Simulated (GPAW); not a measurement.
Input of a GPAW 26.7.0 run:

The input run.py:

```python
import numpy as np
from ase.dft.bandgap import bandgap
from ase.io import write
from ase.spacegroup import crystal
from gpaw import GPAW, PW
from gpaw.spinorbit import soc_eigenstates

# Hg 4a
# S 4c
atoms = crystal(['Hg', 'S'],
                basis=[[0.0, 0.0, 0.0],
                       [0.25, 0.25, 0.25]],
                spacegroup=216, setting=1,  # F-43m
                cellpar=[5.8517, 5.8517, 5.8517, 90.0, 90.0, 90.0],
                primitive_cell=True)

calc = GPAW(mode=PW(600),
            xc={'name': 'BEEF-vdW', 'backend': 'libvdwxc'},
            kpts={'size': (6, 6, 6), 'gamma': True},
            occupations={'name': 'fermi-dirac', 'width': 0.05},
            nbands=18,
            convergence={'density': 1e-05, 'energy': 1e-05},
            maxiter=150,
            txt='gpaw.txt')
atoms.calc = calc
energy = atoms.get_potential_energy()
forces = atoms.get_forces()
calc.write('gs.gpw')
write('result.traj', atoms)
print(f'Energy: {energy:.6f} eV')
print('Forces (eV/A):')
print(forces.round(4))
print('Fermi level:', round(calc.get_fermi_level(), 4), 'eV')
print(f'Gap: {bandgap(calc)[0]:.4f} eV, direct: {bandgap(calc, direct=True)[0]:.4f} eV')

path = atoms.cell.bandpath('GXWKGLUWLK,UX', npoints=100, eps=1e-4)
bs_calc = calc.fixed_density(kpts=path, symmetry='off', nbands=30,
                             convergence={'bands': 'CBM+6.0', 'eigenstates': 1e-6}, txt='bands.txt')
bs = bs_calc.band_structure()
bs.write('bs.json')
print(f'Gap on the path: {bandgap(bs_calc)[0]:.4f} eV')

soc = soc_eigenstates(bs_calc, theta=54.7, phi=45)
np.savetxt('soc_bands.dat', soc.eigenvalues(), fmt='%.4f')
mesh = soc_eigenstates('gs.gpw', theta=54.7, phi=45)
np.savetxt('soc_mesh.dat', mesh.eigenvalues(), fmt='%.4f')
print('Fermi level with spin-orbit coupling:', round(mesh.fermi_level, 4), 'eV')
```

Potentials or basis: GPAW PAW data sets (gpaw-data 1.2.1), pw.

Launch:

```bash
$ OMP_NUM_THREADS=1 python run.py
```

**Question.** Predict the band gap on the k mesh.

**Answer.** 0.11 eV, direct.

**Question.** What does it give for the band gap along the path?

**Answer.** 0.03 eV, indirect (least direct gap 0.11 eV).

Levels at the corners of the path, in eV from the valence-band top:
```tsv
point	band 21	band 22	band 23	band 24	band 25	band 26	band 27	band 28
Γ	-0.08	-0.08	-0.08	-0.08	0.03	0.03	5.22	5.22
X	-2.38	-2.38	-2.19	-2.19	3.44	3.44	3.55	3.55
W	-2.93	-2.58	-2.45	-2.10	4.02	4.06	5.28	5.43
K	-2.99	-2.66	-1.89	-1.80	3.53	3.56	4.81	4.81
Γ	-0.08	-0.08	-0.08	-0.08	0.03	0.03	5.22	5.22
L	-0.98	-0.98	-0.96	-0.96	1.86	1.86	6.46	6.46
U	-2.99	-2.66	-1.89	-1.80	3.53	3.56	4.81	4.81
W	-2.93	-2.58	-2.45	-2.10	4.02	4.06	5.28	5.43
L	-0.98	-0.98	-0.96	-0.96	1.86	1.86	6.46	6.46
K	-2.99	-2.66	-1.89	-1.80	3.53	3.56	4.81	4.81
U	-2.99	-2.66	-1.89	-1.80	3.53	3.56	4.81	4.81
X	-2.38	-2.38	-2.19	-2.19	3.44	3.44	3.55	3.55
```

Caveat: spin-orbit coupling was added after a scalar SCF, so levels and gaps hold it while energy, forces, pressure and moments don't; this program's spin-orbit splittings come out too wide for heavy elements; the PAW data sets were made with another functional, which shifts forces and pressure a little; the mesh misses the band edges, which the band path finds closer together.

Run time: the BEEF-vdW band structure behind this (2 atoms in its input) took 46 s on one thread of Arm Neoverse V2. The host was shared with other jobs, which can slow a run.
